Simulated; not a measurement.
MgO2 (Pa-3) from a database of computed structures was put through the program (plane waves). The cell was relaxed beforehand with r2SCAN.

The cell given to it:
```
Mg O
1.0
     4.83399    0.00000    0.00000
     0.00000    4.83399    0.00000
     0.00000    0.00000    4.83399
Mg O
4 8
Direct
  0.00000 0.50000 0.50000
  0.50000 0.50000 0.00000
  0.50000 0.00000 0.50000
  0.00000 0.00000 0.00000
  0.41116 0.08884 0.91116
  0.08884 0.91116 0.41116
  0.91116 0.41116 0.08884
  0.58884 0.58884 0.58884
  0.41116 0.41116 0.41116
  0.08884 0.58884 0.91116
  0.91116 0.08884 0.58884
  0.58884 0.91116 0.08884
```

Main lines of the log:
```
scf.n_extra_bands = 7 over 44 filled bands (N_el = 88.0): the run solves 51 bands
Crystal: 12 atoms, lattice volume = 112.958 Å³
Basis set: ecut = 420 eV, 2205 PW (Γ)
Bands: 51, of which v1, the nominal top of the filled ones, is band 44 counted from 1 (43 counted from 0)
Symmetry: 24 space group operations
Space group: Pa-3 (ITA 205)
k-points: 11 of 64
[warm-up without exact exchange]
SCF 1 stopped early in 3 iterations: F = -12235.022769 eV  dr2 = 4.03e-4
[exact exchange on]
Exchange kernel: α = 0.2500, full range, Wigner–Seitz truncation, v(0) = 12813.6843 eV·Å³, q-mesh 4×4×4
preconditioner: auto → none  [insulator: Δε(μ)=7.107 eV  ℏωp=26.1 eV]
SCF 2 stopped early in 7 iterations: F = -12235.732218 eV  dr2 = 2.29e-6
hybrid outer 1: dexx = +3.673e-2 eV, tail = 2.79e-4 eV
SCF 3 converged in 5 iterations: F = -12235.732793 eV  dr2 = 3.49e-10
hybrid outer 2: dexx = +3.346e-6 eV, tail = 1.29e-7 eV, Δε = 4.15e-3 eV, ΔF = 7.89e-3 eV/Å
SCF 4 converged in 2 iterations: F = -12235.732794 eV  dr2 = 2.85e-10
hybrid outer 3: dexx = +1.815e-9 eV, tail = 7.12e-10 eV, Δε = 6.92e-5 eV, ΔF = 1.86e-5 eV/Å
hybrid SCF converged: 3 outer / 14 inner (+3 warm-up)
Free energy (F): -12235.732794 eV
Fermi energy:    5.224861 eV
--- Per-component energies (eV) ---
  E_band       = -1590.493135
  E_kinetic    = 1719.260336
  E_local      = -8037.683004
  E_nonlocal   = 756.506365
  E_hartree    = 2774.051285
  E_xc         = -548.462194
  E_vxc        = -701.052396
  E_exx        = -397.908069
  E_paw        = -2194.116624
  E_vpaw       = -79.830350
  E_ewald      = -6307.060072
  E_core_change = -0.340468
--- Forces (eV/Å), atoms counted from 1 ---
  atom   1  Mg      0.00000      0.00000      0.00000
  atom   2  Mg      0.00000      0.00000      0.00000
  atom   3  Mg      0.00000      0.00000      0.00000
  atom   4  Mg      0.00000      0.00000      0.00000
  atom   5  O       0.42633    -0.42633      0.42633
  atom   6  O     -0.42633      0.42633      0.42633
  atom   7  O       0.42633      0.42633    -0.42633
  atom   8  O     -0.42633    -0.42633    -0.42633
  atom   9  O       0.42633      0.42633      0.42633
  atom  10  O     -0.42633    -0.42633      0.42633
  atom  11  O       0.42633    -0.42633    -0.42633
  atom  12  O     -0.42633      0.42633    -0.42633
--- Stress (GPa, compression-positive) ---
       -1.351095       0.000000       0.000000
        0.000000      -1.351095       0.000000
        0.000000       0.000000      -1.351095
  P = ⅓ Tr σ = -1.3511 GPa (-13.511 kbar)
--- Band table (eV; the first three rows and the last of 11) ---
  k-point 0: bands = […, 3.2187, 4.7220, 4.7220, 4.7220, 5.2249, 5.2249, 13.2373, 13.2373, 13.2373, 13.2980, …]
  k-point 1: bands = […, 3.7116, 4.6636, 4.6866, 4.8777, 5.0073, 5.2043, 12.6242, 12.9199, 13.1367, 13.2105, …]
  k-point 2: bands = […, 4.3391, 4.3391, 4.4926, 4.4926, 5.1008, 5.1008, 12.4646, 12.4646, 13.0771, 13.0771, …]
  k-point 10: bands = […, 4.4760, 4.4760, 4.6374, 4.6374, 4.6374, 4.6374, 13.1727, 13.1727, 13.1727, 13.1727, …]
```

The file bands.tsv (bands near the Fermi energy, numbered from 0, rounded):
```tsv
# k_distance	band_39	band_40	band_41	band_42	band_43	band_44	band_45	band_46	band_47
# fermi_ev = 5.224861
# [0, 0, 0] at k_distance = 0.000000
# [0, 0.5, 0] at k_distance = 0.649897
# [0.5, 0.5, 0] at k_distance = 1.299793
# [0.5, 0.5, 0.5] at k_distance = 1.949690
# [0.5, 0, 0] at k_distance = 2.868783
# [-0.020833, 0, 0] at k_distance = 3.545758
# [0.229167, 0.234375, 0.234375] at k_distance = 4.085389
# [0, 0.4, 0] at k_distance = 4.562752
# levels_relative_to = fermi_ev
0.000	-0.503	-0.503	-0.503	0.000	0.000	8.012	8.012	8.012	8.073
0.650	-0.886	-0.732	-0.732	-0.124	-0.124	7.240	7.240	7.852	7.852
1.300	-0.699	-0.511	-0.511	-0.511	-0.511	7.538	7.538	7.538	7.538
1.950	-0.749	-0.588	-0.588	-0.588	-0.588	7.948	7.948	7.948	7.948
2.869	-0.886	-0.732	-0.732	-0.124	-0.124	7.240	7.240	7.852	7.852
3.546	-0.503	-0.503	-0.501	-0.001	0.000	8.003	8.010	8.012	8.073
4.085	-0.566	-0.459	-0.456	-0.254	-0.251	7.138	7.777	7.781	7.920
4.563	-0.667	-0.654	-0.574	-0.202	-0.068	7.201	7.384	7.849	7.892
```
In order the rows are Γ, X, M, R, X₁, Γ–X (0.04), (0.229, 0.234, 0.234), Γ–X (0.80).

Problem. Reconstruct the input.

Solution.
```yaml
crystal:
  # lattice and atoms as above
kpoints:
  mp_grid: { grid: [4, 4, 4] }
  band_path:
    path:
      - [0.0, 0.0, 0.0]
      - [0.0, 0.5, 0.0]
      - [0.5, 0.5, 0.0]
      - [0.5, 0.5, 0.5]
      - [0.5, 0.0, 0.0]
      - [-0.020833, 0.0, 0.0]
      - [0.229167, 0.234375, 0.234375]
      - [0.0, 0.4, 0.0]
    npoints: 1
hamiltonian:
  xc: pbe0
scf:
  occupations: { method: fixed }
  n_extra_bands: 7
output:
  forces: true
  stress: true
  eigenvalues: true
```
The exchange loop and the term E_exx show exact exchange. A single point prints forces and stress when the output block asks for them. Close relatives of this functional can't be ruled out from these lines alone. Keys that only write grids to files are left aside. Keys that aren't typed take their defaults; thresholds and the kind of smearing can't be read off these lines.

Wall time 41 s on 1 × NVIDIA H100 80GB HBM3 with 2 threads of AMD EPYC 7R13 Processor (Zen 3), with other jobs on the host, load about 2.0 per core; peak host memory 2.2 GiB.

The values are computed, spin-unpolarised, and not measurements.

The stress of a hybrid is loosely converged in these runs.
